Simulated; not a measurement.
Here is a calculation.

Contents of input.yaml:

```yaml
crystal:
  lattice:
    - [0.0, 2.861, 2.861]
    - [2.861, 0.0, 2.861]
    - [2.861, 2.861, 0.0]
  atoms:
    - { symbol: Mn, position: [0.75, 0.75, 0.75], spin: 4.0 }
    - { symbol: Mn, position: [0.25, 0.25, 0.25], spin: 4.0 }
    - { symbol: Mn, position: [0.5, 0.5, 0.5], spin: 4.0 }
    - { symbol: Si, position: [0.0, 0.0, 0.0] }
hamiltonian:
  xc: pbe
  pseudopotentials: { kind: paw }
magnetization:
  spin_polarized: true
kpoints:
  mp_grid: { grid: [8, 8, 8] }
scf:
  occupations: { method: gaussian, width: 0.011 }
output:
  forces: true
  stress: true
  eigenvalues: true
  write_density: true
  write_potential: true
  elf: true
  volumetric_format: npy
```

Potentials or basis: built-in PAW.

The run is started by

```sh
$ dft run input.yaml --threads 2 --pin off --max-ram 5632MiB --backend cpu --events-out ev --progress --plain --runs-dir out
```

**Question.** Predict the band gap on the k mesh.

**Answer.** None (metal or under the smearing width).

**Question.** What does it give for the site moments?

**Answer.** Mn -0.84, +2.61; Si +0.04 μB.

**Question.** What does it give for the net moment?

**Answer.** 1.01 μB per cell.

**Question.** Estimate the pressure.

**Answer.** -8.0 GPa.

Caveat: the starting moments weren't kept.

The PBE single point behind this (4 atoms in its input) took 8.3 s of wall time on 2 threads of AMD EPYC 9R45 (Zen 5), with a peak memory of 0.62 GiB. The host was shared with other jobs. The program was a development build.
